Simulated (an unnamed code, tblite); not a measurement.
TlAgI$_{2}$: GFN1-xTB, run from Python

These are simulated results from tblite 0.8.0, not measurements. The cell began as a measured structure and was relaxed with r2SCAN+rVV10 in plane waves (unnamed code). All runs are without spin polarisation.

The symmetry is I4/mcm (No. 140, tetragonal); a = 8.278 Å, c = 7.681 Å in the conventional setting, 32.90 Å³ an atom. Around Tl lie 8 I at 3.59 Å; around Ag lie 4 I at 2.87 Å; around I lie 2 Ag at 2.87 Å and 4 Tl at 3.59 Å.

tblite solves periodic systems at the zone centre alone, so the script builds a cluster of 1×1×2 conventional cells (32 atoms), which folds in a coarse mesh of k points.

The script, run.py:

```python
import json
from ase import Atoms
from ase.build import make_supercell
from ase.units import Bohr, GPa, Hartree
from tblite.interface import Calculator

atoms = Atoms(['Tl', 'Tl', 'Ag', 'Ag', 'I', 'I', 'I', 'I'],
              cell=[[-4.13921083, 4.13921083, 3.84039118], [4.13921083, -4.13921083, 3.84039118], [4.13921083, 4.13921083, -3.84039118]],
              scaled_positions=[[0.25, 0.25, 0.0], [0.75, 0.75, 0.0], [0.25, 0.75, 0.5], [0.75, 0.25, 0.5], [0.682058872, 0.182058872, 0.864117745], [0.182058872, 0.317941128, 0.5], [0.317941128, 0.817941128, 0.135882255], [0.817941128, 0.682058872, 0.5]],
              pbc=True)
cluster = make_supercell(atoms, [[0, 1, 1], [1, 0, 1], [2, 2, 0]])
calc = Calculator('GFN1-xTB', cluster.numbers, cluster.positions / Bohr, lattice=cluster.cell[:] / Bohr, periodic=cluster.pbc)
calc.set('temperature', 0.02 / Hartree)
calc.set('max-iter', 150)
res = calc.singlepoint()
levels = res.get('orbital-energies') * Hartree
nv = round(res.get('orbital-occupations').sum() / 2)
cells = len(cluster) // len(atoms)
out = {'energy_per_cell': res.get('energy') * Hartree / cells, 'homo': levels[nv - 1], 'lumo': levels[nv],
       'stress': (-res.get('virial') * Hartree / cluster.get_volume() / GPa).tolist(), 'charges': res.get('charges')[:len(atoms)].tolist(), 'electrons': 2 * nv / cells}
json.dump(out, open('results.json', 'w'))
for key, value in out.items():
    print(key, value)
```

Command: `python run.py`.

The log:

```
------------------------------------------------------------
  cycle        total energy    energy error   density error
------------------------------------------------------------
      1     -104.4634391603  -1.0424776E+02   6.6228716E-01
      2     -105.0948753683  -6.3143621E-01   3.8398867E-01
      3     -105.1796440145  -8.4768646E-02   2.4561755E-01
      4     -105.3759149050  -1.9627089E-01   1.0644568E-02
      5     -105.3773489742  -1.4340693E-03   3.2881853E-03
      6     -105.3773774227  -2.8448457E-05   1.6700191E-03
      7     -105.3774007202  -2.3297549E-05   3.4686614E-04
      8     -105.3774012062  -4.8597443E-07   1.4926238E-04
      9     -105.3774014085  -2.0226307E-07   1.1724918E-06
------------------------------------------------------------

energy_per_cell -716.8662869927541
homo -9.373875164831466
lumo -7.485488911645776
stress [[1.0869130752001372, 2.117958796900242e-06, 5.587289950283115e-07], [2.117958796993633e-06, 1.0869130751392195, 9.249669671634444e-08], [5.587289950416489e-07, 9.249669659154904e-08, -0.017362738892819862]]
charges [0.2242279849201616, 0.22421937342121134, 0.0385889429304227, 0.03858892029822125, -0.1314157328704606, -0.13141602130858956, -0.13141220984956903, -0.13141401694256594]
electrons 56.0
```

The cycle table is in hartree for the whole cluster, and the lines after it are in eV (the energy for one cell). The printed stress is in GPa and positive in compression, and the pressure is its mean diagonal.

GFN1-xTB gives a gap of 1.89 eV. On the same cell, plane-wave PBE (unnamed code, 4×4×4 k points and the special points) gives a gap of 1.43 eV and r2SCAN a gap of 1.81 eV; on shared hosts these took about 21 and 48 core-seconds on the 8-atom cell. Spin-orbit coupling, left out in all these runs, can cut or reorder the gap by tenths of an eV, up to about 1 eV with Pb or Bi. xTB was fitted to molecules, so gaps, charges and pressures of solids can be far off, and the gap also depends on the size of the cluster.

The same script was run on cells scaled at fixed shape and fractional coordinates:

```csv
volume (Å³/atom),energy (meV/atom),"pressure (GPa, positive in compression)",gap (eV)
28.95,118.3,9.99,1.76
30.92,30.9,4.53,1.85
32.90,0.0,0.72,1.89
34.87,8.5,-1.92,1.90
36.85,40.4,-3.01,1.88
```

A Birch-Murnaghan fit puts the minimum at 33.38 Å³/atom, 1.5 % above the given cell, with a bulk modulus of 46.2 GPa at fixed shape.

xTB was fitted mostly to molecules, and a small cluster samples few k points, so gaps, pressures and kinks along a curve can be far from a solid's.

Spin-orbit coupling is left out; in compounds of Pb, Bi, Tl or Hg it can lower a gap by up to about 1 eV, split its edges or invert the bands.
